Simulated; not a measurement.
## Electron masses and the choice of a transistor channel

Plane-wave DFT, r2SCAN, scalar-relativistic PAW potentials, cutoff 500 eV, no spin-orbit coupling; no spin polarisation. Relaxed crystals whose conduction band edge is a single valley at Γ; masses by central differences along the Cartesian axes of the standard setting.

| crystal | gap (eV) | gap kind | m_x | m_y | m_z (mₑ) |
| --- | --- | --- | --- | --- | --- |
| InP (F-43m) | 1.03 | direct | 0.0745 | 0.0745 | 0.0745 |
| SnO₂ (P4_2/mnm) | 1.77 | direct | 0.228 | 0.228 | 0.193 |
| GaN (P6_3mc) | 2.35 | direct | 0.189 | 0.189 | 0.17 |
| GaAs (F-43m) | 0.96 | direct | 0.052 | 0.052 | 0.052 |
| KZnAs (P6_3/mmc) | 0.84 | direct | 0.063 | 0.063 | 0.33 |
| ZnSe (F-43m) | 1.87 | direct | 0.124 | 0.124 | 0.124 |

Task: Take a film 3 nm thick, normal along z, current along x, at 300 K. Work out the injection velocity, the density-of-states capacitance and the confinement shift.

Result: For a non-degenerate gas v_T = √(2k_BT/πm_x) = 5.38×10⁶ cm/s ÷ √(m_x/mₑ); one valley with both spins has C_Q = e²√(m_x m_y)/πħ² = 66.9 μF/cm² × √(m_x m_y)/mₑ; hard walls lift the first subband by ħ²π²/(2m_z t²) = 376 meV nm² ÷ (t² m_z/mₑ).
| crystal | v_T (10⁷ cm/s) | C_Q (μF/cm²) | shift (meV) |
| --- | --- | --- | --- |
| InP (F-43m) | 1.97 | 5.0 | 561 |
| SnO₂ (P4_2/mnm) | 1.13 | 15.3 | 216 |
| GaN (P6_3mc) | 1.24 | 12.6 | 246 |
| GaAs (F-43m) | 2.36 | 3.5 | 803 |
| KZnAs (P6_3/mmc) | 2.14 | 4.2 | 127 |
| ZnSe (F-43m) | 1.53 | 8.3 | 337 |

Task: With a gate oxide of 1 nm equivalent thickness (3.45 μF/cm²), which gives the most current per gate overdrive in the ballistic limit?

Result: The gate capacitance is the series value C_G = 1/(1/C_ox + 1/C_Q), and the current goes as C_G v_T: GaAs (F-43m) 1.00, KZnAs (P6_3/mmc) 1.00, InP (F-43m) 0.98, ZnSe (F-43m) 0.91, GaN (P6_3mc) 0.82, SnO₂ (P4_2/mnm) 0.78 (relative). For an isotropic mass C_G v_T peaks where C_Q = C_ox, at about 0.05 mₑ. This measure doesn't part those within 10 % of the top value: GaAs (F-43m), KZnAs (P6_3/mmc), InP (F-43m), ZnSe (F-43m). C_Q is the degenerate value and v_T the non-degenerate one; at high drain bias only forward-going states fill, which halves C_Q, while degeneracy raises the velocity, so values within about 10 % of each other aren't ranked. Scattering and the charge centroid are left out, and so are side valleys, which confinement lifts less and can make the lowest. Compounds of alkali metals are ruled out in practice, since their ions drift in the gate field. Where the shift is over a third of the gap (InP (F-43m), GaAs (F-43m)) the band isn't parabolic that far up, so the true shift is smaller and the mass larger. Semilocal functionals give gaps too small and so, as a rule, masses too light.

Cost: about 9.7 core-minutes for the runs cited, on Arm Neoverse V2, Arm Neoverse V1, AMD EPYC 7R43 (Zen 3) and other processors (shared hosts).